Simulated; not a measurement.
Write the native input for the program that does the following.

| Item | Value |
| --- | --- |
| Task | relaxation of cell and atoms |
| Functional | RPBE |
| Dispersion | D3(BJ) |
| Potentials or basis | built-in PAW |
| Cutoff | 420 eV (not typed: the program's choice for these potentials) |
| k mesh | 6 × 6 × 6 |
| Occupations | fermi-dirac, width 0.05 eV |
| Spin | no spin polarisation |

IrO2:

```xyz
12
Lattice="4.9034 0.0000 0.0000 0.0000 4.9034 0.0000 0.0000 0.0000 4.9034" Properties=species:S:1:pos:R:3 pbc="T T T"
Ir    0.0000    0.0000    0.0000
Ir    0.0000    2.4517    2.4517
Ir    2.4517    0.0000    2.4517
Ir    2.4517    2.4517    0.0000
O     1.7155    1.7155    1.7155
O     3.1879    4.1672    0.7362
O     0.7362    3.1879    4.1672
O     4.1672    0.7362    3.1879
O     3.1879    3.1879    3.1879
O     1.7155    0.7362    4.1672
O     4.1672    1.7155    0.7362
O     0.7362    4.1672    1.7155
```

Measurements of this composition are mostly on another form, of space group No. 136.

The input as run:

input.yaml

```yaml
crystal:
  lattice:
    - [4.9033745779, 0.0, 0.0]
    - [0.0, 4.9033745779, 0.0]
    - [0.0, 0.0, 4.9033745779]
  atoms:
    - { symbol: Ir, position: [0.0, 0.0, 0.0] }
    - { symbol: Ir, position: [0.0, 0.5, 0.5] }
    - { symbol: Ir, position: [0.5, 0.0, 0.5] }
    - { symbol: Ir, position: [0.5, 0.5, 0.0] }
    - { symbol: O, position: [0.34986536, 0.34986536, 0.34986536] }
    - { symbol: O, position: [0.65013464, 0.84986536, 0.15013464] }
    - { symbol: O, position: [0.15013464, 0.65013464, 0.84986536] }
    - { symbol: O, position: [0.84986536, 0.15013464, 0.65013464] }
    - { symbol: O, position: [0.65013464, 0.65013464, 0.65013464] }
    - { symbol: O, position: [0.34986536, 0.15013464, 0.84986536] }
    - { symbol: O, position: [0.84986536, 0.34986536, 0.15013464] }
    - { symbol: O, position: [0.15013464, 0.84986536, 0.34986536] }
hamiltonian:
  xc: rpbe
  pseudopotentials: { kind: paw }
  dispersion: d3bj
kpoints:
  mp_grid: { grid: [6, 6, 6] }
scf:
  occupations: { method: fermi_dirac, width: 0.05 }
output:
  forces: true
  stress: true
  eigenvalues: true
  write_density: true
  write_potential: true
  elf: true
  volumetric_format: npy
relax:
  f_tol: 0.01
  max_steps: 40
  cell: { stress_tol: 0.05 }
```

Potentials or basis: built-in PAW.

Command:

```console
$ dft run input.yaml --threads 4 --pin off --max-ram 11264MiB --backend cpu --events-out ev --progress --plain --runs-dir out
```

Results of the run:

```json
{"Relaxed volume": "9.34 Å³/atom", "Relaxed cell": "a = 4.822 Å, b = 4.822 Å, c = 4.822 Å, α = 90.00°, β = 90.00°, γ = 90.00°", "Space group after relaxing (to 0.05 Å)": "Pa-3 (No. 205)", "Energy gained by relaxing": "23.5 meV/atom", "Ionic steps": "6", "Pressure after relaxing": "0.0 GPa", "Band gap on the k mesh": "none (metal or under the smearing width)"}
```

Caveat: the plane-wave basis is chosen anew once the cell has moved, so the energies of steps on either side of that aren't comparable; the pressure holds a Pulay correction of +0.8 GPa for the finite cutoff; pairwise dispersion overbinds metals, which lowers pressure and volume; the PAW data sets come from PBE, with cores solved anew for the run's functional, which leaves a small shift of forces and pressure.

It took 26 s on 4 threads of Arm Neoverse V1 (shared host), peak memory 0.58 GiB.
